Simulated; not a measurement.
# SiO2 (I-42d): Nb in place of Si

What happens around Nb in place of Si in SiO2 (I-42d)? The defect sits in a supercell of 24 host atoms, whose cell is held, in several charge states.

Method: DFT PBE, scalar-relativistic, plane waves, PAW.

4 further runs of the same task are left out: 4 set aside as unsound or not needed.

## 1. The starting structure

The cell holds 24 atoms (NbO16Si7): a = 7.108 Å, b = 7.108 Å, c = 7.372 Å, α = 90.00°, β = 90.00°, γ = 90.00°.

The coordinates of this cell stand in the input of its own run.

The host was relaxed before at PBE: a = 5.026 Å, b = 5.026 Å, c = 7.372 Å, α = 90.00°, β = 90.00°, γ = 90.00° (conventional cell), 15.520 Å³/atom.

Places, in fractions of the supercell: Nb in place of Si at (0.500, 0.000, 0.500). The start keeps the symmetry of the ideal site.

## 2. Band edges of the host over the zone

File input.yaml:

```yaml
crystal:
  lattice:
    - [-2.5131486988, 2.5131486988, 3.6858705117]
    - [2.5131486988, -2.5131486988, 3.6858705117]
    - [2.5131486988, 2.5131486988, -3.6858705117]
  atoms:
    - { symbol: Si, position: [0.0, 0.0, 0.0] }
    - { symbol: Si, position: [0.75, 0.25, 0.5] }
    - { symbol: O, position: [0.375, 0.217478609, 0.342478609] }
    - { symbol: O, position: [0.967478609, 0.625, 0.842478609] }
    - { symbol: O, position: [0.782521391, 0.125, 0.157521391] }
    - { symbol: O, position: [0.875, 0.032521391, 0.657521391] }
basis:
  ecutwfc: 420
  xc_grid: 2
kpoints:
  mp_grid: { grid: [6, 6, 6] }
  band_path: { path: [VBM, CBM], npoints: 2 }
hamiltonian:
  xc: pbe
scf:
  occupations: { method: gaussian, width: 0.02 }
output:
  forces: true
  stress: true
  eigenvalues: true
```

Command:

```sh
dft run input.yaml --threads 8 --pin off --max-ram 16384MiB --backend cpu --events-out ev --progress --plain --runs-dir out
```

The log of the run (excerpt; [...] marks lines left out):

```text
Warning: RAYON_NUM_THREADS=8 ignored (pool sized by the plan → 8); use --threads N
[...]
Pseudopotentials: kind: paw
Pseudopotential: Si, paw, valence charge 4, recommended cutoff 420 eV (normal), Si.paw
Pseudopotential: O, paw, valence charge 6, recommended cutoff 420 eV (normal), O.paw
Functional definition: PBE
[...]
Crystal: 6 atoms, lattice volume = 93.119 Å³
Basis set: ecut = 420 eV, 1849 PW (Γ), exchange–correlation on 72×72×72 points (8 copies of the dense FFT grid, shifted against one another)
Bands: 22, of which v1, the nominal top of the filled ones, is band 16 counted from 1 (15 counted from 0)
Symmetry: 8 space group operations
Space group: I-42d (ITA 122), of the structure as read, at distance tolerance 4.5e-5 Å
[...]
NSCF: frozen V_eff on 3 k-points
SCF converged after 6 iterations
Free energy (F): -3548.209448 eV
[...]
E sigma→0 (E₀):  -3548.209448 eV
Fermi energy:    3.400615 eV
[...]
--- Forces (eV/Å), atoms counted from 1 ---
  atom   1  Si     0.00000000    -0.00000000     0.00000000
  atom   2  Si     0.00000000     0.00000000     0.00000000
  atom   3  O     -0.00283167     0.00000000     0.00000000
  atom   4  O     -0.00000000    -0.00283167     0.00000000
  atom   5  O     -0.00000000     0.00283167     0.00000000
  atom   6  O      0.00283167     0.00000000     0.00000000
[...]
--- Stress (GPa, compression-positive) ---
        0.014696       0.000000       0.000000
        0.000000       0.014696       0.000000
        0.000000       0.000000       0.042491
  P = ⅓ Tr σ = 0.0240 GPa (0.240 kbar)
--- Band table (eV; the first three rows and the last of 30) ---
[... band rows left out ...]
[...]
```

Run time: 2 s. Hardware: 8 threads of Arm Neoverse V2, shared host; peak memory 0.41 GiB.

In short: volume 15.520 Å³/atom, pressure 0.02 GPa, gap on the mesh 5.74 eV.

The search over the zone gives a gap of 5.74 eV.

## 3. Dielectric tensors of the host, without U

input.yaml, as its differences from that of step 2:

```diff
@@ -14,6 +14,4 @@
   ecutwfc: 420
-  xc_grid: 2
 kpoints:
   mp_grid: { grid: [6, 6, 6] }
-  band_path: { path: [VBM, CBM], npoints: 2 }
 hamiltonian:
@@ -21,6 +19,7 @@
 scf:
-  occupations: { method: gaussian, width: 0.02 }
-output:
-  forces: true
-  stress: true
-  eigenvalues: true
+  occupations: { method: fixed }
+output: {}
+phonons:
+  method: dfpt
+  dielectric: true
+  rigid_motions: translations
```

Command:

```sh
dft run input.yaml --threads 8 --pin off --max-ram 16384MiB --backend cpu --events-out ev --progress --plain --runs-dir out
```

The log of the run:

```text
Warning: RAYON_NUM_THREADS=8 ignored (pool sized by the plan → 8); use --threads N
Engine: dft, aarch64-unknown-linux-gnu
[... 4 set-up lines as earlier in the session ...]
  parameter kappa = 0.804
  parameter beta = 0.06672455060314922
  exchange = pbe_x(kappa = kappa, mu = beta*pi^2/3)
  correlation = pbe_c(beta = beta)
Crystal: 6 atoms, lattice volume = 93.119 Å³
Basis set: ecut = 420 eV, 1849 PW (Γ), exchange–correlation on 72×72×72 points (8 copies of the dense FFT grid, shifted against one another)
Bands: 22, of which v1, the nominal top of the filled ones, is band 16 counted from 1 (15 counted from 0)
[... 1 set-up line as earlier in the session ...]
k-points: 112 of 216 (irreducible under 1 space group operation, time reversal used)
Non-local potential: Si, projectors of the file, l = 0: 2, l = 1: 2, l = 2: 2
Non-local potential: O, projectors of the file, l = 0: 2, l = 1: 2, l = 2: 1
PAW form: soft (Blöchl's): semilocal exchange-correlation on the pseudo side does not see the compensation charge
PAW one-centre angular grid: Si, 110 points (default); XC on 64 Gauss nodes
PAW one-centre angular grid: O, 110 points (default); XC on 64 Gauss nodes
Initial density: superposition of atomic densities (neutral atoms: chi_scale 0, normalization atom), corrected by the library's trained network
Initial wavefunctions: pseudopotential atomic-orbital guess
Functional: x = pbe(κ = 0.804, μ = 0.2195149727645171), c = pbe(β = 0.06672455060314922)
SCF iter   1: F=—  HF=-3548.207394 eV  |F-HF|=—  |Δ(HF+E_count)|=         —  Δρ=8.84e-4  dr2=2.00e-4  ethr=1.77e-3  ⟨swp⟩=5.0  Hψ=12479  notcnv=0  defer=408
preconditioner: auto → none  [insulator: Δε(μ)=5.734 eV  Ē_g=16.436 eV  n_scr=14 (ndim 8)  ℏωp=21.8 eV  f_vac=0.264  ε∞_Penn≈2.8]
SCF iter   2: F=—  HF=-3548.209003 eV  |F-HF|=—  |Δ(HF+E_count)|=   1.61e-3  Δρ=4.64e-4  dr2=6.16e-5  ethr=6.26e-7  ⟨swp⟩=2.4  Hψ=5428  notcnv=0  defer=448
SCF iter   3: F=—  HF=-3548.209413 eV  |F-HF|=—  |Δ(HF+E_count)|=   4.10e-4  Δρ=2.47e-4  dr2=3.16e-5  ethr=1.93e-7  ⟨swp⟩=2.0  Hψ=4321  notcnv=0  defer=448
SCF iter   4: F=—  HF=-3548.209450 eV  |F-HF|=—  |Δ(HF+E_count)|=   3.68e-5  Δρ=3.66e-5  dr2=6.54e-7  ethr=9.88e-8  ⟨swp⟩=2.0  Hψ=3649  notcnv=0  defer=384
SCF iter   5: F=—  HF=-3548.209448 eV  |F-HF|=—  |Δ(HF+E_count)|=   1.29e-6  Δρ=1.20e-5  dr2=5.26e-8  ethr=2.04e-9  ⟨swp⟩=2.1  Hψ=3731  notcnv=0  defer=184
SCF iter   6: F=—  HF=-3548.209448 eV  |F-HF|=—  |Δ(HF+E_count)|=   4.96e-8  Δρ=1.11e-6  dr2=3.86e-10  ethr=1.64e-10  ⟨swp⟩=2.0  Hψ=4076  notcnv=0  defer=184
SCF iter   7: F=-3548.209448 eV  HF=-3548.209448 eV  |F-HF|=2.46e-11  |Δ(HF+E_count)|=  9.04e-10  Δρ=1.33e-7  dr2=5.11e-12  ethr=1.00e-12  ⟨swp⟩=15.1  Hψ=18196  notcnv=0
SCF 1 converged in 7 iterations: F = -3548.209448 eV  dr2 = 5.11e-12
NSCF: frozen V_eff on 4 k-points
DFPT response loops at Γ: preconditioner auto → none (the input reference at scf.mixing.eps_inf says where Resta's filter doesn't serve); β = 0.50; Broyden in place of MSR1
SCF converged after 7 iterations
Free energy (F): -3548.209448 eV
Harris-Foulkes:  -3548.209448 eV  (|F-HF|=2.46e-11)
Internal energy: -3548.209448 eV  (E = F + TS)
E sigma→0 (E₀):  -3548.209448 eV
Fermi energy:    0.531568 eV
--- Per-component energies (eV) ---
  E_band       = -195.915572
  E_kinetic    = 802.617954
  E_local      = -2380.294340  (includes V_loc(G=0)·N_el)
  E_nonlocal   = 239.672731
  E_hartree    = 884.051593
  E_xc         = -407.745476
  E_vxc        = -473.151614  (∫ρ·V_xc dr)
  E_paw        = -1662.199148  (= ΣΔE_a)
  E_vpaw       = -152.873841  (= ΣTr[D̂ρ^β])
  E_aug_tail   = 0.010370  (compensation charges beyond the density's cutoff)
  E_ewald      = -1024.323133
  E_smearing   = -0.000000  (= −TS)
  E_closure    = 0.000000  (closes the sum)
  Σ components = -3548.209448   (vs F -3548.209448, Δ=0.00e0)
--- Band table (eV; the first three rows and the last of 112) ---
  k-point 0: bands = ["-18.5488", "-16.5477", "-16.5477", "-16.4886", "-8.6710", "-4.9309", "-4.9309", "-4.6772", "-1.9287", "-1.5163", "-1.0549", "-1.0549", "-1.0043", "-0.1284", "0.5316", "0.5316", "6.2697", "9.2704", "10.7773", "10.8399", "10.8399", "12.4336"]
  k-point 1: bands = ["-18.4408", "-16.7227", "-16.5528", "-16.5012", "-8.3887", "-5.1680", "-4.8013", "-4.5526", "-1.9979", "-1.4319", "-1.3529", "-1.1031", "-1.0663", "-0.0938", "0.4480", "0.4498", "6.8304", "9.5834", "10.1289", "10.6890", "11.6176", "12.0411"]
  k-point 2: bands = ["-18.1328", "-17.1563", "-16.5600", "-16.5300", "-7.6504", "-5.7877", "-4.5001", "-4.3492", "-2.1366", "-1.8042", "-1.3944", "-1.3777", "-0.8836", "-0.1330", "0.2567", "0.2859", "8.1484", "9.9655", "10.0184", "10.7179", "11.7454", "11.8549"]
  k-point 111: bands = ["-17.6618", "-17.6618", "-16.5779", "-16.5779", "-6.5297", "-6.5297", "-4.3803", "-4.3803", "-1.8952", "-1.8952", "-1.5207", "-1.5207", "-0.8987", "-0.8987", "0.1965", "0.1965", "9.2707", "9.2707", "10.7265", "10.7265", "11.8398", "11.8398"]
--- Phonons (Γ-DFPT): 5 representative perturbations + reference, on 112 of 216 k-points (Σ response iterations 17) ---
  k mesh reduced under 1 symmetry operation, with k and −k counted as one. Each operation leaves every solved perturbation unchanged. A smaller set is not considered because the run solves the response to a homogeneous field
  ASR residual: 4.676e-5 → 0.000e0 eV/Å²; symmetrization residual: 1.368e-5 eV/Å²
  ASR residual per site (eV/Å²): 9.18e-6 9.18e-6 4.68e-5 4.68e-5 4.68e-5 4.68e-5
  Γ frequencies (cm⁻¹): 0.00 0.00 0.00 129.72 129.72 302.29 352.74 405.87 419.55 441.11 441.11 738.72 751.66 751.66 1033.66 1042.97 1042.97 1092.07
  ε∞ (high-frequency dielectric tensor):
        2.213955     0.000000     0.000000
        0.000000     2.213955    -0.000000
        0.000000     0.000000     2.223340
  ε⁰ (static dielectric tensor: ions relaxed, cell fixed):
        3.879476    -0.000000    -0.000000
       -0.000000     3.879476     0.000000
       -0.000000     0.000000     4.091089
  ε⁰ − ε∞ (ionic part):
        1.665521    -0.000000    -0.000000
       -0.000000     1.665521     0.000000
       -0.000000     0.000000     1.867750
  softest optical mode at Γ: 129.72 cm⁻¹; the repairs (sum rule, projections) moved no ω² at Γ by more than (2.27 cm⁻¹)²
  Born effective charges Z* (e; rows j = field, columns β = displacement):
    site 0:
         3.32681   -0.39186    0.00000
         0.39186    3.32681    0.00000
         0.00000   -0.00000    3.38938
    site 1:
         3.32681    0.39186   -0.00000
        -0.39186    3.32681    0.00000
         0.00000   -0.00000    3.38938
    site 2:
        -1.05432    0.00000    0.00000
        -0.00000   -2.27249   -0.94089
         0.00000   -0.92502   -1.69469
    site 3:
        -2.27249   -0.00000   -0.94089
        -0.00000   -1.05432    0.00000
        -0.92502   -0.00000   -1.69469
    site 4:
        -2.27249    0.00000    0.94089
        -0.00000   -1.05432    0.00000
         0.92502   -0.00000   -1.69469
    site 5:
        -1.05432    0.00000    0.00000
        -0.00000   -2.27249    0.94089
         0.00000    0.92502   -1.69469
  Z* charge neutrality: 6.980e-5 e pre-enforcement
  k-mesh period / interband length: 30.7 Å / 1.02 Å = 30.03 at k = (0.0000, 0.0000, 0.0000), direct gap 5.738 eV — 14 or more, which is no proof of convergence
  optical modes at Γ without the LO–TO term, one row a degenerate level:
      ω (cm⁻¹)  modes    IR ((D/Å)²/amu)
        129.72      2             0.1337
        302.29      1             0.0000
        352.74      1             0.0000
        405.87      1             0.0000
        419.55      1             9.2213
        441.11      2            14.5168
        738.72      1             0.0000
        751.66      2             5.2641
       1033.66      1            31.1538
       1042.97      2            58.2620
       1092.07      1             0.0000
  optical modes at Γ + LO–TO along q̂ = [1.0000, 0.0000, 0.0000]:
      ω (cm⁻¹)  modes    IR ((D/Å)²/amu)
        129.72      1             0.0669
        131.23      1             0.0217
        302.29      1             0.0000
        352.74      1             0.0000
        405.87      1             0.0000
        419.55      1             9.2213
        441.11      1             7.2584
        496.68      1             3.4089
        738.72      1             0.0000
        751.66      1             2.6321
        764.44      1             1.3034
       1033.66      1            31.1538
       1042.97      1            29.1310
       1092.07      1             0.0000
       1191.75      1            34.3543
  optical modes at Γ + LO–TO along q̂ = [0.0000, 1.0000, 0.0000]:
      ω (cm⁻¹)  modes    IR ((D/Å)²/amu)
        129.72      1             0.0669
        131.23      1             0.0217
        302.29      1             0.0000
        352.74      1             0.0000
        405.87      1             0.0000
        419.55      1             9.2213
        441.11      1             7.2584
        496.68      1             3.4089
        738.72      1             0.0000
        751.66      1             2.6321
        764.44      1             1.3034
       1033.66      1            31.1538
       1042.97      1            29.1310
       1092.07      1             0.0000
       1191.75      1            34.3543
  optical modes at Γ + LO–TO along q̂ = [0.0000, 0.0000, 1.0000]:
      ω (cm⁻¹)  modes    IR ((D/Å)²/amu)
        129.72      2             0.1337
        302.29      1             0.0000
        352.74      1             0.0000
        405.87      1             0.0000
        441.11      2            14.5168
        494.36      1             4.6678
        738.72      1             0.0000
        751.66      2             5.2641
       1042.97      2            58.2620
       1092.07      1             0.0000
       1189.97      1            35.7073
```

Run time: 25 s. Hardware: 8 threads of Arm Neoverse V2, shared host; peak memory 1.2 GiB.

ε∞ = 2.22 and ε0 = 3.95 (means of the diagonals); ε0 goes into the corrections for charged cells.

## 4. The perfect crystal in the supercell of 24 atoms

File input.yaml:

```yaml
crystal:
  lattice:
    - [-5.0262973975, 5.0262973975, 0.0]
    - [5.0262973975, 5.0262973975, 0.0]
    - [0.0, 0.0, -7.3717410235]
  atoms:
    - { symbol: Si, position: [0.5, 0.0, 0.5] }
    - { symbol: Si, position: [1.0, 0.0, 0.0] }
    - { symbol: Si, position: [1.0, 0.5, 0.5] }
    - { symbol: Si, position: [0.5, 0.5, 0.0] }
    - { symbol: Si, position: [0.75, 0.25, 0.25] }
    - { symbol: Si, position: [0.25, 0.25, 0.75] }
    - { symbol: Si, position: [0.25, 0.75, 0.25] }
    - { symbol: Si, position: [0.75, 0.75, 0.75] }
    - { symbol: O, position: [0.5787606955, 0.1712393045, 0.375] }
    - { symbol: O, position: [0.0787606955, 0.1712393045, 0.875] }
    - { symbol: O, position: [0.0787606955, 0.6712393045, 0.375] }
    - { symbol: O, position: [0.5787606955, 0.6712393045, 0.875] }
    - { symbol: O, position: [0.6712393045, 0.4212393045, 0.125] }
    - { symbol: O, position: [0.1712393045, 0.4212393045, 0.625] }
    - { symbol: O, position: [0.1712393045, 0.9212393045, 0.125] }
    - { symbol: O, position: [0.6712393045, 0.9212393045, 0.625] }
    - { symbol: O, position: [0.8287606955, 0.0787606955, 0.125] }
    - { symbol: O, position: [0.3287606955, 0.0787606955, 0.625] }
    - { symbol: O, position: [0.3287606955, 0.5787606955, 0.125] }
    - { symbol: O, position: [0.8287606955, 0.5787606955, 0.625] }
    - { symbol: O, position: [0.9212393045, 0.3287606955, 0.375] }
    - { symbol: O, position: [0.4212393045, 0.3287606955, 0.875] }
    - { symbol: O, position: [0.4212393045, 0.8287606955, 0.375] }
    - { symbol: O, position: [0.9212393045, 0.8287606955, 0.875] }
basis:
  ecutwfc: 420
  xc_grid: 2
kpoints:
  mp_grid: { grid: [2, 2, 2], shift: [0.5, 0.5, 0.5] }
hamiltonian:
  xc: pbe
scf:
  occupations: { method: gaussian, width: 0.02 }
output:
  forces: true
  stress: true
  eigenvalues: true
  write_density: true
  write_potential: true
  elf: true
  volumetric_format: npy
```

Command:

```sh
dft run input.yaml --threads 8 --pin off --max-ram 16384MiB --backend cpu --events-out ev --progress --plain --runs-dir out
```

The log of the run:

```text
Warning: RAYON_NUM_THREADS=8 ignored (pool sized by the plan → 8); use --threads N
[... 9 set-up lines as earlier in the session ...]
Crystal: 24 atoms, lattice volume = 372.474 Å³
Basis set: ecut = 420 eV, 7285 PW (Γ), exchange–correlation on 96×96×100 points (8 copies of the dense FFT grid, shifted against one another)
Bands: 88, of which v1, the nominal top of the filled ones, is band 64 counted from 1 (63 counted from 0)
Symmetry: 32 space group operations
Space group: I-42d (ITA 122), of the structure as read, at distance tolerance 7.2e-5 Å
k-points: 1 of 8
[... 8 set-up lines as earlier in the session ...]
SCF iter   1: F=—  HF=-14192.829474 eV  |F-HF|=—  |Δ(HF+E_count)|=         —  Δρ=8.47e-4  dr2=6.52e-4  ethr=1.77e-3  ⟨swp⟩=8.0  Hψ=464  notcnv=0  defer=7
preconditioner: auto → Resta (q_TF=auto, 2.283 Å⁻¹)  ε∞=2.8  [insulator: Δε(μ)=6.678 eV  Ē_g=16.431 eV  σ=0.020 eV  W_gap=1.00  n_scr=80 (ndim 8)  ℏωp=21.8 eV  f_vac=0.263  D(μ)=0.00/eV (n_scr^D=0)  ε∞_Penn≈2.8]
SCF iter   2: F=—  HF=-14192.833845 eV  |F-HF|=—  |Δ(HF+E_count)|=   4.37e-3  Δρ=4.64e-4  dr2=2.31e-4  ethr=5.09e-7  ⟨swp⟩=3.0  Hψ=175  notcnv=0  defer=20
SCF iter   3: F=—  HF=-14192.835790 eV  |F-HF|=—  |Δ(HF+E_count)|=   1.95e-3  Δρ=6.69e-5  dr2=9.92e-6  ethr=1.80e-7  ⟨swp⟩=2.0  Hψ=136  notcnv=0  defer=20
SCF iter   4: F=—  HF=-14192.835570 eV  |F-HF|=—  |Δ(HF+E_count)|=   2.20e-4  Δρ=2.59e-5  dr2=1.80e-6  ethr=7.75e-9  ⟨swp⟩=2.0  Hψ=115  notcnv=0  defer=20
SCF iter   5: F=—  HF=-14192.835572 eV  |F-HF|=—  |Δ(HF+E_count)|=   2.39e-6  Δρ=1.58e-5  dr2=6.34e-7  ethr=1.40e-9  ⟨swp⟩=2.0  Hψ=128  notcnv=0  defer=20
SCF iter   6: F=-14192.835573 eV  HF=-14192.835573 eV  |F-HF|=8.69e-9  |Δ(HF+E_count)|=   1.61e-7  Δρ=2.22e-6  dr2=1.05e-8  ethr=7.81e-11  ⟨swp⟩=16.0  Hψ=778  notcnv=0
SCF 1 converged in 6 iterations: F = -14192.835573 eV  dr2 = 1.05e-8
SCF converged after 6 iterations
Free energy (F): -14192.835573 eV
Harris-Foulkes:  -14192.835573 eV  (|F-HF|=8.69e-9)
Internal energy: -14192.835573 eV  (E = F + TS)
E sigma→0 (E₀):  -14192.835573 eV
Fermi energy:    3.784170 eV
--- Per-component energies (eV) ---
  E_band       = -783.662211
  E_kinetic    = 3210.515640
  E_local      = -9521.175045  (includes V_loc(G=0)·N_el)
  E_nonlocal   = 958.650449
  E_hartree    = 3536.202517
  E_xc         = -1630.993433
  E_vxc        = -1892.621398  (∫ρ·V_xc dr)
  E_paw        = -6648.784646  (= ΣΔE_a)
  E_vpaw       = -611.483627  (= ΣTr[D̂ρ^β])
  E_aug_tail   = 0.041478  (compensation charges beyond the density's cutoff)
  E_ewald      = -4097.292531
  E_smearing   = -0.000000  (= −TS)
  E_closure    = 0.000000  (closes the sum)
  Σ components = -14192.835573   (vs F -14192.835573, Δ=0.00e0)
--- Forces (eV/Å), atoms counted from 1 ---
  atom   1  Si     0.00000000    -0.00000000    -0.00000000
  atom   2  Si    -0.00000000     0.00000000    -0.00000000
  atom   3  Si     0.00000000     0.00000000    -0.00000000
  atom   4  Si    -0.00000000     0.00000000    -0.00000000
  atom   5  Si     0.00000000    -0.00000000    -0.00000000
  atom   6  Si     0.00000000     0.00000000    -0.00000000
  atom   7  Si     0.00000000     0.00000000    -0.00000000
  atom   8  Si    -0.00000000    -0.00000000    -0.00000000
  atom   9  O     -0.00279198     0.00000000     0.00000000
  atom  10  O     -0.00279198     0.00000000    -0.00000000
  atom  11  O     -0.00279198     0.00000000    -0.00000000
  atom  12  O     -0.00279198    -0.00000000     0.00000000
  atom  13  O      0.00000000    -0.00279198    -0.00000000
  atom  14  O      0.00000000    -0.00279198     0.00000000
  atom  15  O      0.00000000    -0.00279198     0.00000000
  atom  16  O      0.00000000    -0.00279198    -0.00000000
  atom  17  O     -0.00000000     0.00279198    -0.00000000
  atom  18  O     -0.00000000     0.00279198    -0.00000000
  atom  19  O     -0.00000000     0.00279198    -0.00000000
  atom  20  O     -0.00000000     0.00279198    -0.00000000
  atom  21  O      0.00279198     0.00000000     0.00000000
  atom  22  O      0.00279198    -0.00000000     0.00000000
  atom  23  O      0.00279198     0.00000000     0.00000000
  atom  24  O      0.00279198    -0.00000000     0.00000000
  max |Σ_I F_I| component: 7.90e-18 eV/Å
--- Stress (GPa, compression-positive) ---
        0.012690      -0.000000      -0.000000
       -0.000000       0.012690       0.000000
        0.000000       0.000000       0.039769
  P = ⅓ Tr σ = 0.0217 GPa (0.217 kbar)
--- Band table (eV) ---
  k-point 0: bands = ["-18.3778", "-17.9998", "-17.9998", "-17.9966", "-17.3183", "-17.3183", "-17.3053", "-16.8132", "-16.5716", "-16.5649", "-16.5649", "-16.5594", "-16.5557", "-16.5381", "-16.5381", "-16.5152", "-8.2269", "-7.3656", "-7.3656", "-7.3040", "-5.9443", "-5.9443", "-5.8132", "-5.1189", "-4.8302", "-4.5758", "-4.5443", "-4.4842", "-4.4842", "-4.4108", "-4.3515", "-4.3515", "-2.2217", "-2.2217", "-2.1593", "-1.9321", "-1.9171", "-1.9171", "-1.7355", "-1.6172", "-1.6006", "-1.5078", "-1.5078", "-1.4808", "-1.1615", "-1.1101", "-1.1101", "-1.0561", "-0.9957", "-0.9171", "-0.7200", "-0.7200", "-0.4661", "-0.3180", "-0.3180", "-0.1596", "-0.0063", "-0.0063", "-0.0030", "0.2927", "0.3188", "0.3188", "0.3341", "0.4433", "7.1250", "8.7083", "8.7606", "8.7606", "9.6878", "9.8268", "9.8268", "9.8662", "9.9440", "10.0667", "10.0916", "10.0916", "10.4719", "10.4719", "10.6619", "10.8343", "11.1337", "11.1337", "11.3078", "11.3734", "11.6946", "11.8236", "11.8236", "11.9809"]
```

It took 0.98 s on 8 threads of Arm Neoverse V2, shared host; peak memory 0.49 GiB.

This gives: volume 15.520 Å³/atom, pressure 0.02 GPa, mesh gap 6.68 eV.

[end of part 1 of 3]
